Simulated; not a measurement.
## Varying the input for Be2C

The reference input for the program (plane-wave DFT with PAW):

```yaml
crystal:
  lattice:
    - [0.0, 2.1622559729, 2.1622559729]
    - [2.1622559729, 0.0, 2.1622559729]
    - [2.1622559729, 2.1622559729, 0.0]
  atoms:
    - { symbol: Be, position: [0.75, 0.75, 0.75] }
    - { symbol: Be, position: [0.25, 0.25, 0.25] }
    - { symbol: C, position: [0.0, 0.0, 0.0] }
basis:
  ecutwfc: 420
kpoints:
  mp_grid: { grid: [10, 10, 10] }
hamiltonian:
  xc: pbe
scf:
  occupations: { method: gaussian, width: 0.1 }
output:
  forces: true
  stress: true
  eigenvalues: true
```

Command:

```bash
dft run input.yaml --threads 1 --pin off --max-ram 1331MiB --backend cpu --events-out ev --progress --plain --runs-dir out
```

The run converges in 6 SCF iterations on 47 irreducible k-points: pressure 0.55 GPa, gap on the sampled k-points 1.17 eV.

These settings were drawn at random to show what each does; none of the numbers is a converged property of the crystal. Each trial's input is given as a difference from the reference's; energies are extrapolated to zero smearing where there is one, and pressure is positive in compression. Charged cells sit in a uniform background, and their pressures hang on that convention.

Trial 1:

```diff
 basis:
-  ecutwfc: 420
+  ecutwfc: 280
+  precision: f64
 kpoints:
-  mp_grid: { grid: [10, 10, 10] }
+  mp_grid: { grid: [7, 2, 4] }
+  band_path: { path: [[0, 0, 0], [0.5, 0, 0], [0.5, 0.5, 0.5]], npoints: 4 }
 scf:
-  occupations: { method: gaussian, width: 0.1 }
+  occupations: { method: tetrahedron_uncorrected }
+  lower_state_search: standard
+  mixing: { beta: 0.17, ndim: 2 }
+  max_iter: 40
```

The run converges in 6 SCF iterations on 30 irreducible k-points: energy 232 meV per atom above the reference, pressure 2.80 GPa, largest force 0.018 eV/Å, gap on the sampled k-points 0.98 eV. It warns that the printed bands weren't solved further after the SCF; that the cutoff lies under the recommended one, 420 eV for these potentials; that the mesh lowers the symmetry.

Trial 2:

```diff
+total_charge: 0.1
 basis:
+  precision: f64
```

The run converges in 6 SCF iterations on 47 irreducible k-points: pressure 7.22 GPa (with the neutralising background of the charged cell), no gap.

Trial 3:

```diff
-basis:
-  ecutwfc: 420
+basis: {}
 kpoints:
-  mp_grid: { grid: [10, 10, 10] }
+  mp_grid: { grid: [2, 2, 2] }
 hamiltonian:
+  pseudopotentials: { kind: nc }
 scf:
+  n_extra_bands: 5
+  mixing: { algorithm: msr1, ndim: 2, preconditioner: kerker }
+  max_iter: 52
```

The run converges in 8 SCF iterations on 3 irreducible k-points: at 1800 eV, the cutoff that these potentials take when none is typed, pressure 12.34 GPa, gap on the sampled k-points 0.74 eV, on another set of potentials (valence electrons Be 4, C 4; in the reference Be 2, C 4).

Trial 4:

```diff
+total_charge: 0.1
 basis:
-  ecutwfc: 420
+  ecutwfc: "40 Ry"
 kpoints:
-  mp_grid: { grid: [10, 10, 10] }
+  mp_grid: { kspacing: 0.39 }
 scf:
-  occupations: { method: gaussian, width: 0.1 }
+  occupations: { method: fermi_dirac, width: "0.005 Ry" }
 output:
+  populations: true
```

The run converges in 6 SCF iterations on 20 irreducible k-points: pressure 7.29 GPa (with the neutralising background of the charged cell), no gap.

Trial 5:

```diff
 crystal:
   atoms:
-    - { symbol: Be, position: [0.25, 0.25, 0.25] }
+    - { symbol: Be, position: [0.25, 0.25, 0.25], spin: 3.0 }
 basis:
-  ecutwfc: 420
+  ecutwfc: 200
 kpoints:
-  mp_grid: { grid: [10, 10, 10] }
+  mp_grid: { grid: [6, 6, 6], shift: [0.95, 0.98, 0.46] }
 scf:
+  lower_state_search: "off"
+  max_iter: 20
 output:
+  populations: true
+  dos: { projected: true }
+magnetization:
+  spin_polarized: true
```

The run converges in 13 SCF iterations on 216 irreducible k-points: energy 474 meV per atom above the reference, pressure 2.42 GPa (unreliable at so low a cutoff), largest force 0.003 eV/Å (unreliable too), gap on the sampled k-points 1.64 eV, cell moment 0.00 μB. It warns that the cutoff lies under the recommended one, 420 eV for these potentials; that the starting moments were lost; that the mesh lowers the symmetry.

Trial 6:

```diff
 basis:
+  precision: f64
 kpoints:
-  mp_grid: { grid: [10, 10, 10] }
+  mp_grid: { grid: [3, 4, 1], shift: [0.25, 0.25, 0.25] }
 hamiltonian:
+  dispersion: d3bj
 scf:
+  algorithm: direct_min
+  max_iter: 53
+md:
+  timestep: 2.0
+  n_steps: 6
+  ensemble: nvt_nose_hoover
+  temperature: 100
+  initial_velocities: maxwell_boltzmann
+  seed: 6
```

The trajectory runs its 6 steps, with temperatures 100, 97, 81, 57, 32, 11, 2 K; at its end: pressure -8.22 GPa, largest force 0.645 eV/Å, gap on the sampled k-points 4.43 eV. It warns that the SCF threshold is loose for the stress.

Trial 7 (volume scaled):

```diff
 crystal:
   lattice:
-    - [0.0, 2.1622559729, 2.1622559729]
-    - [2.1622559729, 0.0, 2.1622559729]
-    - [2.1622559729, 2.1622559729, 0.0]
+    - [0.0, 2.3477062818, 2.3477062818]
+    - [2.3477062818, 0.0, 2.3477062818]
+    - [2.3477062818, 2.3477062818, 0.0]
 kpoints:
-  mp_grid: { grid: [10, 10, 10] }
+  mp_grid: { grid: [4, 4, 4], shift: [0, 0, 0.5] }
 scf:
+  mixing: { preconditioner: kerker_dos }
+  initial_density: { chi_scale: 0, normalization: atom }
+  max_iter: 65
```

The run converges in 7 SCF iterations on 10 irreducible k-points: energy 224 meV per atom above the reference, pressure -32.00 GPa, largest force 0.012 eV/Å, gap on the sampled k-points 2.22 eV. It warns that the mesh lowers the symmetry.

Trial 8:

```diff
 basis:
-  ecutwfc: 420
+  ecutwfc: 500
 kpoints:
-  mp_grid: { grid: [10, 10, 10] }
+  mp_grid: { grid: [5, 1, 6] }
 hamiltonian:
-  xc: pbe
+  xc: r2scan
 scf:
-  occupations: { method: gaussian, width: 0.1 }
+  occupations: { method: fermi_dirac, width: "600 K" }
+  convergence: { dr2_threshold: "1e-13 eV" }
```

The run converges in 9 SCF iterations on 16 irreducible k-points: pressure 18.29 GPa, largest force 0.109 eV/Å, gap on the sampled k-points 1.98 eV. It warns that the mesh lowers the symmetry.

Trial 9:

```diff
 crystal:
   atoms:
-    - { symbol: Be, position: [0.75, 0.75, 0.75] }
+    - { symbol: Be, position: [0.75, 0.75, 0.75], spin: -0.1 }
 basis:
-  ecutwfc: 420
+  ecutwfc: 300
+  ecutrho_ratio: 6
 kpoints:
-  mp_grid: { grid: [10, 10, 10] }
+  mp_grid: { grid: [4, 4, 4] }
 hamiltonian:
-  xc: pbe
+  xc: hse03
 scf:
-  occupations: { method: gaussian, width: 0.1 }
+  occupations: { method: fixed }
+  lower_state_search: "off"
+  mixing: { algorithm: anderson, q_tf: 0.41 }
+  initial_density: { chi_scale: 0, normalization: atom }
+  eigensolver: { real_solve: false }
+  max_iter: 80
 output:
+  populations: true
+magnetization:
+  spin_polarized: true
```

The program refuses the input:

```text
Error: YAML parse error: error: line 16 column 7: hamiltonian.xc: unknown variant `hse03`, expected one of `lda`, `lda-pw`, `pw92`, `pbe`, `pbesol`, `rpbe`, `revpbe`, `blyp`, `pbe0`, `revpbe0`, `b3lyp`, `b3lyp5`, `hse06`, `wpbeh`, `hiss`, `lc_wpbe`, `cam_b3lyp`, `hf`, `r2scan` …
```

Next try, with these keys changed back:

```diff
 hamiltonian:
-  xc: hse03
+  xc: pbe
```

The program refuses the input:

```text
Error: inconsistent input (scf.occupations.method, magnetization): a σ = 0 step fill (method: fixed, or a smearing width below the step floor) with no hard lock on the total moment puts the same N_el/2 bands in each spin channel, which gives a total moment of zero, but the starting moments sum to -0.1000 μB …
```

Next try, with these keys changed back:

```diff
 scf:
-  occupations: { method: fixed }
+  occupations: { method: gaussian, width: 0.1 }
```

The run converges in 13 SCF iterations on 8 irreducible k-points: energy 80.8 meV per atom above the reference, pressure 0.31 GPa, gap on the sampled k-points 1.14 eV, cell moment 0.00 μB. It warns that the cutoff lies under the recommended one, 420 eV for these potentials; that the starting moments were lost; that the state wasn't tested for a lower one.

Trial 10:

```diff
 scf:
-  occupations: { method: gaussian, width: 0.1 }
+  occupations: { method: methfessel_paxton, width: 0.016 }
```

The run converges in 5 SCF iterations on 47 irreducible k-points: the reference's energy to 0.01 meV per atom, pressure 0.55 GPa, gap on the sampled k-points 1.17 eV.

Wall time of the runs with 3 atoms in the input, where recorded: PBE single point (9 runs), 0.94 to 16 s each; r2SCAN single point, 3.4 s; PBE+D3(BJ) dynamics run, 8 s. They ran on one thread (processor not recorded). Each time covers all that its run computed. The program was a development build.
